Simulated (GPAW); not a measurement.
Runs of GPAW 26.7.0 on Ag. It takes space group Fm-3m (No. 225, cubic). The conventional cell has a = 4.085 Å, b = 4.085 Å, c = 4.085 Å, α = 90.00°, β = 90.00°, γ = 90.00°. Around Ag (site symmetry m-3m) lie 12 Ag at 2.89 Å. 

| task | level | potentials or basis | spin | cell | k mesh | smearing | optimizer | fmax | max steps | convergence | band path | gap on the mesh (eV) | pressure (GPa) | relaxed volume (Å³/atom) |
| --- | --- | --- | --- | --- | --- | --- | --- | --- | --- | --- | --- | --- | --- | --- |
| relaxation of cell and atoms | PBE+D3(BJ) | GPAW PAW data sets (gpaw-data 1.2.1), pw | off | relaxed | 11 × 11 × 11 | fermi-dirac 0.05 eV | LBFGS | 0.05 eV/Å | 40 | density=1e-05 forces=0.0001 | - | none | 0.0 | 16.83 |
| band structure | PBE | GPAW PAW data sets (gpaw-data 1.2.1), pw | SOC, no magnetisation | as given | 8 × 8 × 8 | fermi-dirac 0.05 eV | - | - | - | - | GXWKGLUWLK,UX | - | (b) | - |
| band structure | PBEsol | PAW data sets generated in the run's folder for this functional, pw | off | as given | 11 × 11 × 11 | fermi-dirac 0.05 eV | - | - | - | - | GXWKGLUWLK,UX | - | -2.9 | - |
| band structure | PBEsol | PAW data sets generated in the run's folder for this functional, pw | SOC, no magnetisation | as given | 11 × 11 × 11 | fermi-dirac 0.05 eV | - | - | - | - | GXWKGLUWLK,UX | - | -2.9 | - |
| band structure | BLYP | PAW data sets generated in the run's folder for this functional, pw | off | as given | 11 × 11 × 11 | fermi-dirac 0.05 eV | - | - | - | - | GXWKGLUWLK,UX | - | 11.9 | - |
| single point | PBE | GPAW PAW data sets (gpaw-data 1.2.1), pw | off | as given | 11 × 11 × 11 | gaussian 0.011 eV | - | - | - | - | - | none | 4.2 | - |
| single point | PBE | GPAW PAW data sets (gpaw-data 1.2.1), pw | off | as given | 11 × 11 × 11 | gaussian 0.024 eV | - | - | - | - | - | none | 4.2 | - |
| single point | PBE | GPAW PAW data sets (gpaw-data 1.2.1), pw | off | as given | 11 × 11 × 11 | gaussian 0.02 eV | - | - | - | - | - | none | 4.2 | - |
| relaxation of cell and atoms | RPBE+D3(BJ) | the program's PAW data sets (release 1.2.1) made for this functional, pw | off | relaxed | 11 × 11 × 11 | fermi-dirac 0.05 eV | LBFGS | 0.05 eV/Å | 60 | density=1e-05 forces=0.0001 | - | none | 0.0 | 14.20 |
| single point | PBE | GPAW PAW data sets (gpaw-data 1.2.1), pw | off | as given | 11 × 11 × 11 | gaussian 0.012 eV | - | - | - | - | - | none | 4.2 | - |
| band structure | LDA | the program's PAW data sets (release 1.2.1) made for this functional, pw | off | as given | 11 × 11 × 11 | fermi-dirac 0.05 eV | - | - | - | - | GXWKGLUWLK,UX | - | (a) | - |
| single point | PBE | GPAW PAW data sets (gpaw-data 1.2.1), pw | off | as given | 11 × 11 × 11 | gaussian 0.013 eV | - | - | - | - | - | none | 4.2 | - |

Alike in all rows: cutoff (eV) 600.

Question: Fill in the values left out.

Answer: (a) -7.6; (b) 5.2.

Caveats: the real-space grid changes only in steps as the cell moves (some runs); pairwise dispersion overbinds metals, which lowers pressure and volume (some runs); spin-orbit coupling was added after a scalar SCF, so levels and gaps hold it while energy, forces, pressure and moments don't (some runs); this program's spin-orbit splittings come out too wide for heavy elements (some runs); the volume moved by over 15 % at a fixed basis, so the end points are rough (some runs); the volume moved by -17 % from the deposited cell, more than functionals usually miss (some runs).

A k mesh can miss the band edges, and rows without SOC leave out spin-orbit coupling on Ag.

A gap of «none» marks a metal or a gap under the smearing width.

Wall time of the runs: PBE single point (5 runs), 11 s each; PBE band structure, 15 s; BLYP band structure, 19 s; LDA band structure, 21 s; PBEsol band structure (2 runs), 21 to 29 s each; PBE+D3(BJ) cell relaxation, 30 s; RPBE+D3(BJ) cell relaxation, 35 s. They ran on one thread of Arm Neoverse V1 or Arm Neoverse V2. Each time covers all that its run computed. The hosts were shared with other jobs.
